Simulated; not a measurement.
# Al2O3 (R-3): relaxation of cell and atoms with PBE

Aim: the relaxation of cell and atoms of Al2O3 with PBE.

Everything below comes from runs of the program. Logs are shortened: lines on timing, memory, paths and dates and some standing lists are left out, and cuts for length are marked.

## Step 1: The crystal as given

The structure is trigonal, space group R-3 (No. 148). Conventional cell: a = 4.798 Å, b = 4.798 Å, c = 13.388 Å, α = 90.00°, β = 90.00°, γ = 120.00°. Al (site symmetry 3) is surrounded by 6 O at 1.83 to 2.00 Å. Around Al (site symmetry -3) lie 6 O at 1.92 Å. Al (site symmetry -3) has 6 O at 1.91 Å as nearest neighbours. O (site symmetry 1) is surrounded by 4 Al at 1.83 to 2.00 Å.

Measurements of this composition are mostly on another form, of space group No. 167.

## Step 2: Relaxation of cell and atoms, PBE, target pressure 10 GPa, at which the enthalpy is minimised

The input, input.yaml:

```yaml
crystal:
  lattice:
    - [2.3988000139, 1.3849478338, 4.4627087]
    - [-2.3988000139, 1.3849478338, 4.4627087]
    - [0.0, -2.7698956675, 4.4627087]
  atoms:
    - { symbol: Al, position: [0.69319815, 0.69319815, 0.69319815] }
    - { symbol: Al, position: [0.30680185, 0.30680185, 0.30680185] }
    - { symbol: Al, position: [0.5, 0.5, 0.5] }
    - { symbol: Al, position: [0.0, 0.0, 0.0] }
    - { symbol: O, position: [0.10797252, 0.39603771, 0.72036147] }
    - { symbol: O, position: [0.27963853, 0.89202748, 0.60396229] }
    - { symbol: O, position: [0.60396229, 0.27963853, 0.89202748] }
    - { symbol: O, position: [0.39603771, 0.72036147, 0.10797252] }
    - { symbol: O, position: [0.72036147, 0.10797252, 0.39603771] }
    - { symbol: O, position: [0.89202748, 0.60396229, 0.27963853] }
hamiltonian:
  xc: pbe
  pseudopotentials: { kind: paw }
kpoints:
  mp_grid: { grid: [5, 5, 5] }
scf:
  occupations: { method: fermi_dirac, width: 0.05 }
output:
  forces: true
  stress: true
  eigenvalues: true
relax:
  f_tol: 0.01
  max_steps: 40
  cell: { stress_tol: 0.05, p_target: 10.0 }
```

Potentials or basis: built-in PAW.

Launch:

```bash
$ dft run input.yaml --threads 4 --pin off --max-ram 11264MiB --backend cpu --events-out ev --progress --plain --runs-dir out
```

What it wrote:

```text
Warning: RAYON_NUM_THREADS=4 ignored (pool sized by the plan → 4); use --threads N
Engine: dft, aarch64-unknown-linux-gnu
Pseudopotentials: kind: paw
Pseudopotential: Al, paw, valence charge 3, recommended cutoff 420 eV (normal), Al.paw
Pseudopotential: O, paw, valence charge 6, recommended cutoff 420 eV (normal), O.paw
Functional definition: PBE
  parameter kappa = 0.804
  parameter beta = 0.06672455060314922
  exchange = pbe_x(kappa = kappa, mu = beta*pi^2/3)
  correlation = pbe_c(beta = beta)
Crystal: 10 atoms, lattice volume = 88.956 Å³
Basis set: ecut = 420 eV, 1725 PW (Γ), exchange–correlation on 72×72×72 points (8 copies of the dense FFT grid, shifted against one another)
Bands: 34, of which v1, the nominal top of the filled ones, is band 24 counted from 1 (23 counted from 0)
Symmetry: 6 space group operations
Space group: R-3 (ITA 148), of the structure as read, at distance tolerance 4.5e-5 Å
k-points: 23 of 125
Non-local potential: Al, projectors of the file, l = 0: 2, l = 1: 2, l = 2: 1
Non-local potential: O, projectors of the file, l = 0: 2, l = 1: 2, l = 2: 1
PAW form: soft (Blöchl's): semilocal exchange-correlation on the pseudo side does not see the compensation charge
PAW one-centre angular grid: Al, 110 points (default); XC on 64 Gauss nodes
PAW one-centre angular grid: O, 110 points (default); XC on 64 Gauss nodes
Initial density: superposition of atomic densities (neutral atoms: chi_scale 0, normalization atom), corrected by the library's trained network
Initial wavefunctions: pseudopotential atomic-orbital guess
Functional: x = pbe(κ = 0.804, μ = 0.2195149727645171), c = pbe(β = 0.06672455060314922)
SCF iter   1: F=—  HF=-5568.889656 eV  |F-HF|=—  |Δ(HF+E_count)|=         —  Δρ=2.19e-3  dr2=2.41e-3  ethr=1.77e-3  ⟨swp⟩=7.4  Hψ=4206  notcnv=0  defer=12
preconditioner: auto → Resta (q_TF=auto, 2.462 Å⁻¹)  ε∞=3.5  [insulator: Δε(μ)=6.064 eV  Ē_g=17.410 eV  σ=0.050 eV  W_gap=1.00  n_scr=20 (ndim 8)  ℏωp=27.3 eV  f_vac=0.004  D(μ)=0.00/eV (n_scr^D=0)  ε∞_Penn≈3.5]
SCF iter   2: F=—  HF=-5568.890547 eV  |F-HF|=—  |Δ(HF+E_count)|=   8.90e-4  Δρ=1.16e-3  dr2=6.60e-4  ethr=5.02e-6  ⟨swp⟩=2.0  Hψ=1502  notcnv=0  defer=47
SCF iter   3: F=—  HF=-5568.891061 eV  |F-HF|=—  |Δ(HF+E_count)|=   5.14e-4  Δρ=2.47e-4  dr2=3.90e-5  ethr=1.38e-6  ⟨swp⟩=2.0  Hψ=1108  notcnv=0  defer=47
SCF iter   4: F=—  HF=-5568.891088 eV  |F-HF|=—  |Δ(HF+E_count)|=   2.68e-5  Δρ=8.10e-5  dr2=4.45e-6  ethr=8.12e-8  ⟨swp⟩=2.0  Hψ=1133  notcnv=0  defer=47
SCF iter   5: F=—  HF=-5568.891090 eV  |F-HF|=—  |Δ(HF+E_count)|=   2.22e-6  Δρ=3.14e-5  dr2=6.46e-7  ethr=9.27e-9  ⟨swp⟩=2.0  Hψ=1120  notcnv=0  defer=47
SCF iter   6: F=-5568.891090 eV  HF=-5568.891090 eV  |F-HF|=4.31e-8  |Δ(HF+E_count)|=   1.56e-8  Δρ=6.20e-6  dr2=2.45e-8  ethr=2.08e-10  ⟨swp⟩=12.2  Hψ=4178  notcnv=0
SCF 1 converged in 6 iterations: F = -5568.891090 eV  dr2 = 2.45e-8
[... 87 lines left out ...]
Fermi energy:    10.329499 eV
--- Per-component energies (eV) ---
  E_band       = 41.191696
  E_kinetic    = 1186.349031
  E_local      = -2109.045172  (includes V_loc(G=0)·N_el)
  E_nonlocal   = 325.001314
  E_hartree    = 785.479051
  E_xc         = -614.489372
  E_vxc        = -698.167031  (∫ρ·V_xc dr)
  E_paw        = -2822.284785  (= ΣΔE_a)
  E_vpaw       = -233.919656  (= ΣTr[D̂ρ^β])
  E_aug_tail   = 0.015173  (compensation charges beyond the density's cutoff)
  E_ewald      = -2319.862017
  E_smearing   = -0.000000  (= −TS)
  E_closure    = 0.000000  (closes the sum)
  Σ components = -5568.836777   (vs F -5568.836777, Δ=0.00e0)
--- Forces (eV/Å), atoms counted from 1 ---
  atom   1  Al    -0.00000000    -0.00000000    -0.00061739
  atom   2  Al     0.00000000     0.00000000     0.00061739
  atom   3  Al     0.00000000     0.00000000     0.00000000
  atom   4  Al     0.00000000    -0.00000000     0.00000000
  atom   5  O      0.00051113     0.00044451     0.00105118
  atom   6  O      0.00064052    -0.00022040    -0.00105118
  atom   7  O     -0.00012939     0.00066491    -0.00105118
  atom   8  O      0.00012939    -0.00066491     0.00105118
  atom   9  O     -0.00064052     0.00022040     0.00105118
  atom  10  O     -0.00051113    -0.00044451    -0.00105118
  max |Σ_I F_I| component: 4.45e-18 eV/Å
--- Stress (GPa, compression-positive) ---
       10.003888       0.000010      -0.000000
       -0.000010      10.003888      -0.000000
       -0.000000      -0.000000       9.992054
  P = ⅓ Tr σ = 9.9999 GPa (99.999 kbar)
--- Band table (eV; the first three rows and the last of 23) ---
  k-point 0: bands = ["-12.0833", "-9.6772", "-9.3518", "-9.3518", "-9.3139", "-9.3139", "0.5087", "1.6922", "2.0352", "2.0352", "2.3217", "2.6484", "2.6484", "4.0728", "4.2815", "5.7475", "5.7475", "6.1645", "6.1645", "6.4053", "6.4053", "7.1470", "7.1470", "7.1757", "13.3420", "16.2374", "18.2288", "19.0283", "19.0283", "19.0559", "19.4019", "19.9406", "19.9406", "20.5088"]
  k-point 1: bands = ["-11.8846", "-9.8171", "-9.5666", "-9.5320", "-9.2475", "-9.1870", "0.6293", "1.3944", "1.8467", "1.9888", "2.4569", "3.1948", "3.2597", "4.5237", "4.8700", "5.2299", "5.4289", "5.9183", "5.9794", "6.1909", "6.2681", "6.7762", "7.0841", "7.1603", "14.1828", "16.8062", "17.5667", "18.3581", "18.5970", "18.8235", "19.5483", "19.7465", "20.2688", "20.6793"]
  k-point 2: bands = ["-11.3483", "-10.4970", "-9.6716", "-9.5096", "-9.2532", "-9.1854", "0.8237", "1.0204", "2.1875", "2.3376", "2.7440", "3.4435", "4.2010", "4.3957", "4.6284", "4.8853", "5.4238", "5.6240", "5.9245", "6.0403", "6.2636", "6.4178", "6.9450", "6.9976", "15.7730", "16.8044", "17.0423", "17.3212", "18.5346", "18.8360", "19.1013", "19.5380", "19.8857", "20.0112"]
  k-point 22: bands = ["-11.4749", "-10.3099", "-9.7465", "-9.6081", "-9.2054", "-9.1347", "1.1274", "1.6490", "2.2891", "2.4729", "3.1737", "3.1907", "3.6297", "4.1575", "4.5662", "4.7086", "5.0947", "5.4236", "5.8224", "5.9563", "6.1007", "6.2618", "6.7669", "6.9792", "15.9942", "16.2872", "17.7917", "18.3447", "18.7181", "19.0869", "19.2323", "19.8184", "20.1358", "20.2393"]
--- Relaxed structure (7 steps of the walk, 7 accepted, 2 SCFs on fresh bases) ---
  F+E_penalty+E_count = -5568.83677701 eV   max|allowed force component| = 1.051e-3 eV/Å   (the final SCF, on the basis selected at the relaxed cell)
  cell:  # Å, volume = 87.7451 Å³
    - [2.3922353129892646, 1.3811577019358108, 4.426132722256758]
    - [-2.3922353129892646, 1.3811577019358108, 4.426132722256758]
    - [-1.4309439843862605e-19, -2.762315403822032, 4.426132722272233]
  atoms:
    - { symbol: Al, position: [0.6943620293169741, 0.6943620293169741, 0.6943620293169741] }
    - { symbol: Al, position: [0.3056379706830257, 0.3056379706830257, 0.3056379706830256] }
    - { symbol: Al, position: [0.49999999999999994, 0.49999999999999994, 0.49999999999999983] }
    - { symbol: Al, position: [-5.963396837046192e-21, 3.796310725979309e-20, -1.2867625668137644e-20] }
    - { symbol: O, position: [0.10821044953540931, 0.3960638941438761, 0.7235166425346453] }
    - { symbol: O, position: [0.27648335746535446, 0.8917895504645909, 0.6039361058561239] }
    - { symbol: O, position: [0.6039361058561239, 0.27648335746535446, 0.8917895504645905] }
    - { symbol: O, position: [0.3960638941438761, 0.7235166425346455, 0.1082104495354092] }
    - { symbol: O, position: [0.7235166425346455, 0.1082104495354092, 0.396063894143876] }
    - { symbol: O, position: [0.8917895504645907, 0.6039361058561239, 0.27648335746535435] }
```

Run time: 12 s. Hardware: 4 threads of Arm Neoverse V2, shared host; peak memory 0.4 GiB.

Results:

```
Free energy                                            : -5568.8368 eV
Relaxed volume                                         : 8.77 Å³/atom
Relaxed cell                                           : a = 5.217 Å, b = 5.217 Å, c = 5.217 Å, α = 54.58°, β = 54.58°, γ = 54.58°
Space group after relaxing (to 0.05 Å)                 : R-3 (No. 148)
Energy change on relaxing (the enthalpy is what falls) : +5.4 meV/atom
Ionic steps                                            : 9
Pressure after relaxing                                : 10.0 GPa
Band gap on the k mesh                                 : 6.17 eV, direct
```

The path:
```csv
step,energy change (eV),largest force (eV/Å),volume (Å³)
1,0.0000,0.2489,88.96
2,0.0216,0.1337,88.30
3,0.0452,0.1129,87.82
4,0.0494,0.0312,87.73
5,0.0450,0.0134,87.80
6,0.0454,0.0005,87.80
7,0.0511,0.0006,87.80
8,0.0540,0.0013,87.75
9,0.0543,0.0013,87.75
```

Final structure:
```xyz
10
Lattice="2.3922 1.3812 4.4261 -2.3922 1.3812 4.4261 0.0000 -2.7623 4.4261" Properties=species:S:1:pos:R:3 pbc="T T T"
Al    0.0000    0.0000    9.2200
Al    0.0000    0.0000    4.0584
Al    0.0000    0.0000    6.6392
Al    0.0000    0.0000    0.0000
O    -0.6886   -1.3021    5.4344
O    -1.4720   -0.0547    7.8440
O     0.7833   -1.2474    7.8440
O    -0.7833    1.2474    5.4344
O     1.4720    0.0547    5.4344
O     0.6886    1.3021    7.8440
```

Levels at points of the mesh, in eV from the valence-band top:
```csv
k point,band 20,band 21,band 22,band 23,band 24,band 25,band 26,band 27,band 28,band 29
"(0.00, 0.00, 0.00)",-0.77,-0.77,-0.03,-0.03,0.00,6.17,9.06,11.05,11.85,11.85
```

Caveat: odd divisions of the mesh miss points on the zone boundary, where band edges often lie, so the gap on the mesh can be too wide; the plane-wave basis is chosen anew once the cell has moved, so the energies of steps on either side of that aren't comparable; the pressure holds a Pulay correction of +0.9 GPa for the finite cutoff.
